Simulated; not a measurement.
Calculated gradients around a point defect for LiH with oxygen replacing H

Defect: oxygen replacing H, cell charge -1, 54 atoms; a supercell of LiH (rock salt type, Fm-3m) built from a Materials Project structure (computed, not necessarily an observed phase), with all atoms left at the host's positions.

Space group Fm-3m (No. 225); a = 12.0517 Å.

```
site  Wyckoff  site symmetry       x       y       z
 Li1      32f            .3m  0.3333  0.8333  0.8333
 Li2      24e           4m.m  0.5000  0.0000  0.8333
 Li6      48h           m.m2  0.8333  0.1667  0.0000
Li27       4a           m-3m  0.0000  0.5000  0.5000
   O       4b           m-3m  0.5000  0.0000  0.0000
 H29      48i           m.m2  0.6667  0.1667  0.0000
 H32      32f            .3m  0.8333  0.1667  0.1667
 H42      24e           4m.m  0.0000  0.5000  0.3333
```

One atom of each set is listed; the run and its k-mesh use a cell of 54 atoms with edges of 8.52, 8.52, 8.52 Å.

Level of theory: DFT, PBE, plane waves and PAW, scalar-relativistic, 420 eV cutoff, Γ-centred 3×3×3 k-points, Fermi–Dirac smearing 0.01 eV, cell charge -1.

C_Q = eQV_zz/h, which is 24.18 MHz for Q = 1 b and V_zz = 10²¹ V/m²; η = (V_xx − V_yy)/V_zz.

Moments used: Q(17O) = -25.58 mb; Q(7Li) = -40.10 mb; Q(2H) = 2.858 mb.

Problem. List the sites by distance from the defect with their parameters.

Solution. The run is not spin-polarised.

```tsv
site	atoms alike	distance (Å)	V_zz (10²¹ V/m²)	η	C_Q (MHz)
O	1	0.00	0.00	–	0
Li2	6	2.01	-0.23	0.00	0.226
H29	12	2.84	-0.031	0.13	-0.002
Li1	8	3.48	0.004	0.00	-0.004
H42	6	4.02	<0.005	–	≈0
Li6	12	4.49	0.023	0.52	-0.022
H32	8	4.92	0.005	0.00	0.000
Li27	1	6.03	0.00	–	0
```

In the pure host every site is cubic and has no gradient, so all of these come from the defect and its images; values under about 0.05 can also be numerical noise.

The impurity has 6 Li at 2.01 Å.

The defect repeats with the cell of 54 atoms, so it feels its images. Li6, H32 and Li27 lie about as near to a second image as to the first, so V_zz and η there (zeros too) aren't those beside a lone defect. A uniform background compensates the cell's charge. The neighbours have not yet relaxed around the defect (largest force 0.99 eV/Å), and relaxing can change the values around it severalfold.

Time and hardware: the run behind this (54 atoms in its input) needed 28 s on one thread of Arm Neoverse V1. Command: `dft run input.yaml --threads 1 --pin off --max-ram 3072MiB --backend cpu --events-out ev --progress --plain --runs-dir out`. The machine was shared, and the program was a development build.
